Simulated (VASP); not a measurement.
## Hg8O15 (a cell with a defect): single point with PBE

Hg8O15 (a cell with a defect):

```
CELL_PARAMETERS angstrom
6.10089 0.00000 0.00000
0.00000 6.03065 0.00000
0.00000 0.00000 9.63298
ATOMIC_POSITIONS crystal
Hg 0.00312 0.99939 0.00074
Hg 0.50067 0.01051 0.25118
Hg 0.50723 0.49235 0.02662
Hg 0.98803 0.49754 0.25111
Hg 0.99676 0.99895 0.50049
Hg 0.49976 0.99905 0.75067
Hg 0.48913 0.50976 0.47439
Hg 0.00011 0.49885 0.75072
O 0.07396 0.06818 0.20893
O 0.42794 0.94071 0.45969
O 0.93559 0.56751 0.04064
O 0.92571 0.93014 0.29204
O 0.57319 0.06015 0.04022
O 0.51959 0.48079 0.25196
O 0.06227 0.43267 0.45939
O 0.07222 0.06856 0.70789
O 0.43298 0.91234 0.95800
O 0.56434 0.43539 0.79714
O 0.91252 0.56677 0.54411
O 0.92802 0.92982 0.79360
O 0.56751 0.08671 0.54400
O 0.43245 0.56595 0.70257
O 0.08734 0.43290 0.95805
```

* Program: VASP 6.6.1
* Task: single point
* Functional: PBE
* Potentials or basis: VASP PAW PBE potentials, release 64 (Hg, O)
* Cutoff: 520 eV
* k mesh: 2 × 2 × 2
* Occupations: fermi-dirac, width 0.05 eV
* Spin: no spin polarisation

```
Pressure               : 2.9 GPa
Largest force          : 0.242 eV/Å
Band gap on the k mesh : 0.11 eV, indirect (least direct gap 0.15 eV)
```

Forces in eV/Å, atoms in the order of the input:
```
Hg   0.007  0.002 -0.006
Hg   0.006  0.105  0.008
Hg  -0.032  0.034 -0.028
Hg  -0.108 -0.026  0.002
Hg  -0.009  0.000  0.011
Hg  -0.006 -0.002  0.001
Hg  -0.007  0.003  0.033
Hg   0.000 -0.008  0.005
O    0.142  0.129  0.051
O   -0.144 -0.136  0.046
O   -0.158  0.150 -0.073
O   -0.142 -0.128 -0.051
O    0.150  0.146 -0.068
O    0.175 -0.166  0.010
O    0.147 -0.136  0.053
O    0.152  0.152  0.061
O   -0.136 -0.153  0.051
O    0.134 -0.140  0.097
O   -0.167  0.139 -0.041
O   -0.155 -0.150 -0.065
O    0.145  0.162 -0.044
O   -0.153  0.151 -0.104
O    0.160 -0.131  0.052
```

Stress tensor (GPa, compression positive):
```
2.33 0.01 0.06
0.01 2.39 0.03
0.06 0.03 4.09
```

Levels at points of the mesh, in eV from the valence-band top:
```
           k point  band 91  band 92  band 93  band 94  band 95  band 96
(0.00, 0.00, 0.00)    -0.23    -0.13     0.00     0.78     1.28     1.55
(0.50, 0.00, 0.00)    -0.63    -0.30    -0.28     0.74     1.49     1.72
(0.00, 0.50, 0.00)    -0.66    -0.27    -0.24     0.74     1.45     1.71
(0.50, 0.50, 0.00)    -0.96    -0.93    -0.76     0.87     1.74     1.77
(0.00, 0.00, 0.50)    -0.41    -0.19    -0.04     0.11     0.77     1.98
(0.50, 0.00, 0.50)    -0.67    -0.56    -0.22     0.37     1.18     1.22
(0.00, 0.50, 0.50)    -0.53    -0.46    -0.19     0.37     1.25     1.25
(0.50, 0.50, 0.50)    -1.13    -1.00    -0.62     0.52     1.73     1.76
```

It took 4.2 min on 1 thread of Intel(R) Xeon(R) 6975P-C (Granite Rapids) (shared host), peak memory 0.5 GiB.

Caveat: the k mesh is coarse (spacing up to 0.52 Å⁻¹), so the values aren't converged; spin-orbit coupling is left out, which moves the levels of the heavy elements.
